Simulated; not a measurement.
A plane-wave DFT run (scalar-relativistic PAW potentials unless the input names others): input and command.

```yaml
crystal:
  lattice:
    - [5.3027028554, 0.0, 0.0]
    - [-2.6513514277, 4.5922753815, 0.0]
    - [0.0, 0.0, 6.6133594293]
  atoms:
    - { symbol: "Y", position: [0.3333333333, 0.6666666667, 0.75] }
    - { symbol: "Y", position: [0.6666666667, 0.3333333333, 0.25] }
    - { symbol: "Y", position: [0.0, 0.0, 0.0] }
    - { symbol: "Y", position: [0.0, 0.0, 0.5] }
    - { symbol: In, position: [0.3333333333, 0.6666666667, 0.25] }
    - { symbol: In, position: [0.6666666667, 0.3333333333, 0.75] }
basis:
  ecutwfc: "120 eV"
kpoints:
  mp_grid: { grid: [12, 12, 6] }
hamiltonian:
  xc: pbe
scf:
  occupations: { method: gaussian, width: 0.1 }
  max_iter: 100
output:
  forces: true
  eigenvalues: true
  stress: true
relax:
  adjacent_minimum: "off"
  f_tol: 0.01
  max_steps: 30
  cell: { stress_tol: 0.1, fix: [volume] }
```

```bash
dft run input.yaml --threads 1 --pin off --max-ram 2560MiB --backend cpu --events-out ev --progress --plain --runs-dir out
```

Abridged log:
```
Basis set: ecut = 120 eV, 491 PW (Γ), exchange–correlation on 40×40×48 points (8 copies of the dense FFT grid, shifted against one another)
Bands: 42, of which v1, the nominal top of the filled ones, is band 35 counted from 1 (34 counted from 0)
Symmetry: 24 space group operations
k-points: 76 of 864
SCF iter   1: F=—  HF=-26348.634076 eV  |F-HF|=—  |Δ(HF+E_count)|=         —  Δρ=4.13e-1  dr2=2.01e2  ethr=1.77e-3  ⟨swp⟩=5.2  Hψ=11983  notcnv=0
SCF iter   2: F=—  HF=-26273.563338 eV  |F-HF|=—  |Δ(HF+E_count)|=    7.51e1  Δρ=1.99e-1  dr2=3.94e1  ethr=1.77e-3  ⟨swp⟩=3.6  Hψ=8883  notcnv=0  defer=50
SCF iter   3: F=—  HF=-26250.916394 eV  |F-HF|=—  |Δ(HF+E_count)|=    2.26e1  Δρ=2.73e-2  dr2=7.52e-1  ethr=1.77e-3  ⟨swp⟩=3.6  Hψ=8820  notcnv=0  defer=56
SCF iter   4: F=—  HF=-26250.586979 eV  |F-HF|=—  |Δ(HF+E_count)|=   3.29e-1  Δρ=2.41e-3  dr2=7.84e-3  ethr=1.07e-3  ⟨swp⟩=2.0  Hψ=5717  notcnv=0  defer=60
SCF iter   5: F=—  HF=-26250.595170 eV  |F-HF|=—  |Δ(HF+E_count)|=   8.19e-3  Δρ=5.33e-4  dr2=4.54e-4  ethr=1.12e-5  ⟨swp⟩=2.2  Hψ=5705  notcnv=0  defer=60
SCF iter   6: F=—  HF=-26250.595124 eV  |F-HF|=—  |Δ(HF+E_count)|=   4.54e-5  Δρ=9.94e-5  dr2=1.92e-5  ethr=6.49e-7  ⟨swp⟩=3.0  Hψ=6075  notcnv=0  defer=60
SCF iter   7: F=—  HF=-26250.597054 eV  |F-HF|=—  |Δ(HF+E_count)|=   1.93e-3  Δρ=4.41e-5  dr2=4.29e-6  ethr=2.74e-8  ⟨swp⟩=2.0  Hψ=5631  notcnv=0  defer=60
SCF iter   8: F=—  HF=-26250.597054 eV  |F-HF|=—  |Δ(HF+E_count)|=   2.73e-7  Δρ=1.01e-5  dr2=2.67e-7  ethr=6.12e-9  ⟨swp⟩=2.0  Hψ=3832  notcnv=0  defer=60
   ...
SCF iter   5: F=—  HF=-26250.922559 eV  |F-HF|=—  |Δ(HF+E_count)|=   7.09e-9  Δρ=1.06e-6  dr2=2.48e-9  ethr=2.18e-10  ⟨swp⟩=2.0  Hψ=3761  notcnv=0
SCF iter   6: F=-26250.922559 eV  HF=-26250.922559 eV  |F-HF|=0.00e0  |Δ(HF+E_count)|=  1.56e-10  Δρ=2.09e-7  dr2=5.87e-11  ethr=1.00e-12  ⟨swp⟩=4.0  Hψ=9307  notcnv=0
SCF 30 converged in 6 iterations: F = -26250.922559 eV  dr2 = 5.87e-11
relax step  30: F+E_penalty+E_count = -26250.92255876 eV  Δ(F+E_penalty+E_count) = +6.655e-3 eV  max|allowed force component| = 9.406e-17 eV/Å  Δτ_max = 0.0000 Å  P = -9.307 GPa  Ω = 161.045 Å³  energy of the carried Pulay correction = -7.476e-3 eV  fix = [volume]  reactions: volume -9.307 GPa (6 SCF iters, accepted)
SCF iter   1: F=—  HF=-26251.062668 eV  |F-HF|=—  |Δ(HF+E_count)|=         —  Δρ=2.88e-4  dr2=7.84e-5  ethr=1.12e-7  ⟨swp⟩=3.0  Hψ=18974  notcnv=0
SCF iter   2: F=—  HF=-26251.064137 eV  |F-HF|=—  |Δ(HF+E_count)|=   1.47e-3  Δρ=1.68e-4  dr2=2.81e-5  ethr=1.12e-7  ⟨swp⟩=2.0  Hψ=4714  notcnv=0
SCF iter   3: F=—  HF=-26251.064128 eV  |F-HF|=—  |Δ(HF+E_count)|=   8.50e-6  Δρ=1.75e-5  dr2=4.01e-7  ethr=4.01e-8  ⟨swp⟩=2.0  Hψ=4425  notcnv=0
SCF iter   4: F=—  HF=-26251.064133 eV  |F-HF|=—  |Δ(HF+E_count)|=   4.46e-6  Δρ=7.32e-6  dr2=7.13e-8  ethr=5.73e-10  ⟨swp⟩=1.9  Hψ=3453  notcnv=0
SCF iter   5: F=—  HF=-26251.064133 eV  |F-HF|=—  |Δ(HF+E_count)|=   1.50e-8  Δρ=1.29e-6  dr2=2.64e-9  ethr=1.02e-10  ⟨swp⟩=2.0  Hψ=3863  notcnv=0
SCF iter   6: F=-26251.064133 eV  HF=-26251.064133 eV  |F-HF|=0.00e0  |Δ(HF+E_count)|=  8.48e-10  Δρ=2.70e-7  dr2=1.31e-10  ethr=1.00e-12  ⟨swp⟩=3.9  Hψ=8996  notcnv=0
SCF 31 converged in 6 iterations: F = -26251.064133 eV  dr2 = 1.31e-10
Step failed. What follows is not a result of the run: it is the report of the last solve that finished, which converged after 6 SCF iterations.
Free energy (F): -26251.064133 eV
Harris-Foulkes:  -26251.064133 eV  (|F-HF|=0.00e0)
Internal energy: -26251.033932 eV  (E = F + TS)
E sigma→0 (E₀):  -26251.049033 eV
Entropy (-TS):   -0.030201 eV (-5.033 meV/atom)
Fermi energy:    12.287061 eV
--- Forces (eV/Å), atoms counted from 1 ---
  atom   1  Y      0.00000000     0.00000000     0.00000000
  atom   2  Y      0.00000000     0.00000000     0.00000000
  atom   3  Y      0.00000000     0.00000000     0.00000000
  atom   4  Y      0.00000000     0.00000000     0.00000000
  atom   5  In     0.00000000     0.00000000     0.00000000
  atom   6  In     0.00000000     0.00000000     0.00000000
--- Stress (GPa, compression-positive) ---
       -9.509522       0.000000       0.000000
        0.000000      -9.509522       0.000000
        0.000000       0.000000      -8.200266
  P = ⅓ Tr σ = -9.0731 GPa (-90.731 kbar)
End of that report.
this run last wrote the structure of step 31 to <dir>
Error: variable-cell relaxation did not converge after 31 `relax_step` rows, as none of its last 14 fresh-basis SCF(s) at a relaxed cell met both thresholds with a finite energy. The last misses `relax.cell.stress_tol`: largest allowed force component 1.20e-16 eV/Å (`relax.f_tol` 1.00e-2 eV/Å), stress off the target on the free part of the cell 8.73e-1 GPa (`relax.cell.stress_tol` 1.00e-1 GPa), F+E_penalty+E_count -26251.06413287 eV. The closest is row 31, whose structure comes with this error. Larger ratio of force or stress to its threshold at each such SCF whose figures are numbers: 34.381, ...
  cell:  # Å, volume = 161.0450 Å³
    - [5.21306053, 0.0, 0.0]
    - [-2.60653026, 4.51464285, 0.0]
    - [0.0, 0.0, 6.84275788]
  atoms:
    - { symbol: Y, position: [0.33333333, 0.66666666, 0.75000000] }
    - { symbol: Y, position: [0.66666666, 0.33333333, 0.25000000] }
    - { symbol: Y, position: [0.0, 0.0, 0.0] }
    - { symbol: Y, position: [0.0, 0.0, 0.50000000] }
    - { symbol: In, position: [0.33333333, 0.66666666, 0.25000000] }
    - { symbol: In, position: [0.66666666, 0.33333333, 0.75000000] }
```

Task: Find the fault.

Result: The fault is a cutoff far too low (basis.ecutwfc: 420 → "120 eV", the first being the value of the sound run). Setting it back cures it. The log, from which this was withheld above, says: «Warning: basis.ecutwfc = 120 eV is below the records' recommended 420 eV, and the density's cutoff is lower with it unless basis.ecutrho_ratio is high enough to keep the records' density cutoff: compare with a run at a higher cutoff» The run stopped without converging. A reference run from the same start on usual settings converged, and the end of its own relaxation has pressure 3.71 GPa, largest force 0.000 eV/Å, no gap on the mesh (its cell was held, or driven to that pressure on purpose).

The run took 2.3 min on 1 thread of Intel(R) Xeon(R) Platinum 8375C CPU @ 2.90GHz (Ice Lake), on a shared host, peak memory 0.41 GiB.